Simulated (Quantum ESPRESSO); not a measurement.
# Al2O3 (C2/c) in Quantum ESPRESSO: notebook, part 3 of 3

Quantum ESPRESSO 7.5. Earlier steps stand in the parts before.

### Step 11. Band structure, PBE

pw.in reads:

```
&CONTROL
  calculation = 'scf'
  prefix = 'pwscf'
  outdir = './tmp'
  pseudo_dir = './pseudo'
  tprnfor = .true.
  tstress = .true.
  disk_io = 'low'
/
&SYSTEM
  ibrav = 0
  celldm(1) = 8
  nat = 10
  ntyp = 2
  ecutwfc = 45
  ecutrho = 360
  nbnd = 33
  occupations = 'smearing'
  smearing = 'fd'
  degauss = 0.00367493
/
&ELECTRONS
  conv_thr = 2d-09
  electron_maxstep = 120
  mixing_beta = 0.5
/
ATOMIC_SPECIES
Al    26.9815 al_pbe_v1.uspp.F.UPF
O     15.9990 o_pbe_v1.2.uspp.F.UPF
CELL_PARAMETERS alat
  1.0472572073102  -0.6779147560991   0.0000000000000
  1.0472572073102   0.6779147560991   0.0000000000000
 -0.5169705907132   0.0000000000000   1.1002591549275
ATOMIC_POSITIONS crystal
Al     0.7420240000    0.9272510000    0.4189570000
Al     0.2579760000    0.0727490000    0.5810430000
Al     0.9272510000    0.7420240000    0.9189570000
Al     0.0727490000    0.2579760000    0.0810430000
O      0.3926860000    0.1806220000    0.3549530000
O      0.9573580000    0.0426420000    0.2500000000
O      0.8193780000    0.6073140000    0.1450470000
O      0.6073140000    0.8193780000    0.6450470000
O      0.0426420000    0.9573580000    0.7500000000
O      0.1806220000    0.3926860000    0.8549530000
K_POINTS automatic
6 6 6 0 0 0
```

bands.in reads:

```
&CONTROL
  calculation = 'bands'
  prefix = 'pwscf'
  outdir = './tmp'
  pseudo_dir = './pseudo'
  disk_io = 'low'
  verbosity = 'high'
/
&SYSTEM
  ibrav = 0
  celldm(1) = 8
  nat = 10
  ntyp = 2
  ecutwfc = 45
  ecutrho = 360
  nbnd = 33
  occupations = 'smearing'
  smearing = 'fd'
  degauss = 0.00367493
/
&ELECTRONS
  conv_thr = 1d-08
  electron_maxstep = 120
  mixing_beta = 0.5
  diago_full_acc = .true.
  startingwfc = 'random'
/
ATOMIC_SPECIES
Al    26.9815 al_pbe_v1.uspp.F.UPF
O     15.9990 o_pbe_v1.2.uspp.F.UPF
CELL_PARAMETERS alat
  1.0472572073102  -0.6779147560991   0.0000000000000
  1.0472572073102   0.6779147560991   0.0000000000000
 -0.5169705907132   0.0000000000000   1.1002591549275
ATOMIC_POSITIONS crystal
Al     0.7420240000    0.9272510000    0.4189570000
Al     0.2579760000    0.0727490000    0.5810430000
Al     0.9272510000    0.7420240000    0.9189570000
Al     0.0727490000    0.2579760000    0.0810430000
O      0.3926860000    0.1806220000    0.3549530000
O      0.9573580000    0.0426420000    0.2500000000
O      0.8193780000    0.6073140000    0.1450470000
O      0.6073140000    0.8193780000    0.6450470000
O      0.0426420000    0.9573580000    0.7500000000
O      0.1806220000    0.3926860000    0.8549530000
K_POINTS crystal
60
 0.0000000000  0.0000000000  0.0000000000 1
-0.1088670745 -0.1088670745 -0.0406636117 1
-0.2177341490 -0.2177341490 -0.0813272233 1
-0.3266012236 -0.3266012236 -0.1219908350 1
-0.4354682981 -0.4354682981 -0.1626544466 1
-0.5443353726 -0.5443353726 -0.2033180583 1
-0.6532024471 -0.6532024471 -0.2439816699 1
-0.7620695216 -0.7620695216 -0.2846452816 1
-0.5803917338 -0.5803917338 -0.4547467112 1
-0.3987139460 -0.3987139460 -0.6248481408 1
-0.5000000000 -0.5000000000 -0.5000000000 1
-0.5284149221 -0.4715850779 -0.5000000000 1
-0.4715850779  0.4715850779  0.5000000000 1
-0.3772680624  0.3772680624  0.5000000000 1
-0.2829510468  0.2829510468  0.5000000000 1
-0.1886340312  0.1886340312  0.5000000000 1
-0.0943170156  0.0943170156  0.5000000000 1
 0.0000000000  0.0000000000  0.5000000000 1
-0.1406781372 -0.1406781372  0.5694446972 1
-0.2813562743 -0.2813562743  0.6388893944 1
-0.4220344115 -0.4220344115  0.7083340917 1
-0.5627125487 -0.5627125487  0.7777787889 1
-0.7033906858 -0.7033906858  0.8472234861 1
-0.8440688230 -0.8440688230  0.9166681833 1
-0.9847469602 -0.9847469602  0.9861128805 1
-1.1254250973 -1.1254250973  1.0555575777 1
-1.0671874259 -1.0671874259  0.8965898625 1
-1.0089497544 -1.0089497544  0.7376221473 1
-0.9507120829 -0.9507120829  0.5786544321 1
-0.8924744114 -0.8924744114  0.4196867169 1
-0.8342367399 -0.8342367399  0.2607190017 1
-0.7759990685 -0.7759990685  0.1017512865 1
-0.7177613970 -0.7177613970 -0.0572164287 1
-0.6595237255 -0.6595237255 -0.2161841439 1
-0.6012860540 -0.6012860540 -0.3751518592 1
 0.1254250973  1.1254250973 -1.0555575777 1
-0.0562526905  0.9437473095 -0.8854561481 1
-0.2379304784  0.7620695216 -0.7153547184 1
-0.3034478588  0.6965521412 -0.5365160388 1
-0.3689652392  0.6310347608 -0.3576773592 1
-0.4344826196  0.5655173804 -0.1788386796 1
-0.5000000000  0.5000000000  0.0000000000 1
-0.4166666667  0.4166666667  0.0000000000 1
-0.3333333333  0.3333333333  0.0000000000 1
-0.2500000000  0.2500000000  0.0000000000 1
-0.1666666667  0.1666666667  0.0000000000 1
-0.0833333333  0.0833333333  0.0000000000 1
 0.0000000000  0.0000000000  0.0000000000 1
-0.0714285714  0.0000000000 -0.0714285714 1
-0.1428571429  0.0000000000 -0.1428571429 1
-0.2142857143  0.0000000000 -0.2142857143 1
-0.2857142857  0.0000000000 -0.2857142857 1
-0.3571428571  0.0000000000 -0.3571428571 1
-0.4285714286  0.0000000000 -0.4285714286 1
-0.5000000000  0.0000000000 -0.5000000000 1
-0.5000000000  0.0000000000  0.0000000000 1
-0.3750000000  0.0000000000  0.0000000000 1
-0.2500000000  0.0000000000  0.0000000000 1
-0.1250000000  0.0000000000  0.0000000000 1
 0.0000000000  0.0000000000  0.0000000000 1
```

Potentials or basis: GBRV 1.5 PBE.

The run is started by

```bash
$ OMP_NUM_THREADS=1 mpirun -n 2 pw.x -nk 2 -in pw.in > pw.out
$ OMP_NUM_THREADS=1 mpirun -n 2 pw.x -nk 2 -in bands.in > bands.out
```

pw.out:

```text
This program is part of the open-source Quantum ESPRESSO suite
     for quantum simulation of materials; please cite
[... 6 lines left out ...]
     using ibrav=0 with symmetry is DISCOURAGED, use correct ibrav instead

     K-points division:     npool     =       2
     Subspace diagonalization in iterative solution of the eigenvalue problem:
     a serial algorithm will be used

     G-vector sticks info
     --------------------
     sticks:   dense  smooth     PW     G-vecs:    dense   smooth      PW
     Sum        2607    1305    395                92283    32641    5383

     Using Slab Decomposition

     bravais-lattice index     =            0
     lattice parameter (alat)  =       8.0000  a.u.
     unit-cell volume          =     799.8773 (a.u.)^3
     number of atoms/cell      =           10
     number of atomic types    =            2
     number of electrons       =        48.00
     number of Kohn-Sham states=           33
     kinetic-energy cutoff     =      45.0000  Ry
     charge density cutoff     =     360.0000  Ry
     scf convergence threshold =      2.0E-09
     mixing beta               =       0.5000
     number of iterations used =            8  plain     mixing
     Exchange-correlation= SLA  PW   PBE  PBE
                           (   1   4   3   4   0   0   0)

     celldm(1)=   8.000000  celldm(2)=   0.000000  celldm(3)=   0.000000
[... 732 lines left out ...]
    10.8044  11.6330  12.3238  12.6694  13.1495  13.4016  13.8484  14.4448
    14.6470

          k =-0.4774 0.0000 0.0786 (  4060 PWs)   bands (ev):

   -14.2810 -13.8345 -13.6589 -13.0664 -12.6537 -12.6507  -1.9518  -1.3324
    -1.1530  -1.1052  -0.7545   0.4239   0.4312   0.8605   1.0958   1.4407
     1.6943   1.7601   1.7982   2.2481   2.6531   2.7432   3.0886   3.1290
    10.9248  11.8230  12.3793  12.6131  13.2684  13.7399  13.9829  14.6987
    14.7924

          k =-0.4774 0.0000-0.6788 (  4046 PWs)   bands (ev):

   -14.0881 -14.0881 -13.3504 -13.3504 -12.6475 -12.6475  -1.6797  -1.6797
    -1.0400  -1.0400  -0.2395  -0.2395   0.7762   0.7762   1.3299   1.3299
     1.7241   1.7241   1.8332   1.8332   2.8118   2.8118   2.9661   2.9661
    11.2703  11.2704  12.6616  12.6617  13.7217  13.7217  14.2791  14.2792
    15.0043

     the Fermi energy is     6.1909 ev

!    total energy              =    -221.86759372 Ry
     estimated scf accuracy    <          2.3E-10 Ry
     smearing contrib. (-TS)   =       0.00000000 Ry
     internal energy E=F+TS    =    -221.86759372 Ry

     The total energy is F=E-TS. E is the sum of the following terms:
     one-electron contribution =     -96.56020754 Ry
     hartree contribution      =      76.56354653 Ry
     xc contribution           =     -62.17325930 Ry
     ewald contribution        =    -139.69767342 Ry

     convergence has been achieved in  10 iterations

     Forces acting on atoms (cartesian axes, Ry/au):

     atom    1 type  1   force =     0.00132468   -0.00169911    0.00109964
     atom    2 type  1   force =    -0.00132468    0.00169911   -0.00109964
     atom    3 type  1   force =     0.00132468    0.00169911    0.00109964
     atom    4 type  1   force =    -0.00132468   -0.00169911   -0.00109964
     atom    5 type  2   force =     0.00291789   -0.00048854   -0.00029594
     atom    6 type  2   force =     0.00000000    0.00061622    0.00000000
     atom    7 type  2   force =    -0.00291789   -0.00048854    0.00029594
     atom    8 type  2   force =    -0.00291789    0.00048854    0.00029594
     atom    9 type  2   force =    -0.00000000   -0.00061622   -0.00000000
     atom   10 type  2   force =     0.00291789    0.00048854   -0.00029594

     Total force =     0.007715     Total SCF correction =     0.000021

     Computing stress (Cartesian axis) and pressure

          total   stress  (Ry/bohr**3)                   (kbar)     P=       14.45
   0.00007974   0.00000000   0.00000512           11.73        0.00        0.75
   0.00000000   0.00010278   0.00000000            0.00       15.12        0.00
   0.00000512   0.00000000   0.00011207            0.75        0.00       16.49

=------------------------------------------------------------------------------=
   JOB DONE.
=------------------------------------------------------------------------------=
```

bands.out:

```text
This program is part of the open-source Quantum ESPRESSO suite
     for quantum simulation of materials; please cite
         "P. Giannozzi et al., J. Phys.:Condens. Matter 21 395502 (2009);
         "P. Giannozzi et al., J. Phys.:Condens. Matter 29 465901 (2017);
         "P. Giannozzi et al., J. Chem. Phys. 152 154105 (2020);
     in publications or presentations arising from this work. More details at
[... 819 lines left out ...]
     1.9915   2.2511   2.6073   2.6308   2.9649   2.9706   3.4730   3.5675
     8.1789  11.9230  12.8785  12.9250  13.1756  13.4905  13.5620  13.9817
    14.9405

=------------------------------------------------------------------------------=
   JOB DONE.
=------------------------------------------------------------------------------=
```

It took 3 min on 2 MPI ranks of Arm Neoverse V2, shared host; peak memory 0.54 GiB.

What came out:

- Free energy: -3018.6624 eV
- Pressure: 1.4 GPa
- Largest force: 0.076 eV/Å
- Band gap on the k mesh: 4.61 eV, direct
- Band gap along the path: 4.60 eV, indirect (least direct gap 4.61 eV)

Forces on the atoms (eV/Å):
```
Al   0.034 -0.044  0.028
Al  -0.034  0.044 -0.028
Al   0.034  0.044  0.028
Al  -0.034 -0.044 -0.028
O    0.075 -0.013 -0.008
O    0.000  0.016  0.000
O   -0.075 -0.013  0.008
O   -0.075  0.013  0.008
O    0.000 -0.016  0.000
O    0.075  0.013 -0.008
```

Levels at the corners of the path, in eV from the valence-band top:
```csv
point,band 22,band 23,band 24,band 25,band 26,band 27
Γ,-0.61,-0.11,-0.01,4.60,8.34,9.30
Y,-0.76,-0.50,-0.09,5.79,8.46,9.12
F,-0.89,-0.56,-0.37,6.85,8.32,9.09
L,-0.77,-0.62,-0.62,7.69,7.69,9.08
I,-0.77,-0.61,-0.61,7.70,7.70,9.07
I1,-0.77,-0.61,-0.61,7.70,7.70,9.07
Z,-0.49,-0.38,-0.38,7.09,7.09,8.31
H,-0.57,-0.26,0.00,4.87,8.44,9.20
F1,-0.89,-0.56,-0.37,6.85,8.32,9.09
H1,-0.57,-0.26,0.00,4.87,8.44,9.20
Y1,-0.76,-0.50,-0.09,5.79,8.46,9.12
X,-0.49,-0.31,-0.28,7.40,7.49,8.69
Γ,-0.61,-0.11,-0.01,4.60,8.34,9.30
N,-0.53,-0.30,-0.25,7.45,7.97,8.40
M,-0.71,-0.59,-0.33,6.60,7.65,8.70
Γ,-0.61,-0.11,-0.01,4.60,8.34,9.30
```

Caveat: some levels on the path didn't converge. As with any semilocal functional, this PBE gap is likely too small.

### Step 12. Overview

```csv
task,level,potentials or basis,form of the LDA correlation,gap on the mesh (eV),pressure (GPa),largest force (eV/Å)
band structure,LDA,GBRV 1.5 LDA,PZ81,4.42,-6.2,0.30
equation of state,LDA,GBRV 1.5 LDA,PZ81,-,-,-
band structure,PBE,GBRV 1.5 PBE,-,4.61,1.4,0.08
```

Alike in all rows: no spin polarisation; cell as given; k mesh 6 × 6 × 6; cutoff (eV) 612; smearing fermi-dirac 0.05 eV.

Caveats: some levels on the path didn't converge (some runs).

Absolute energies hang on the potentials; compare differences alone.
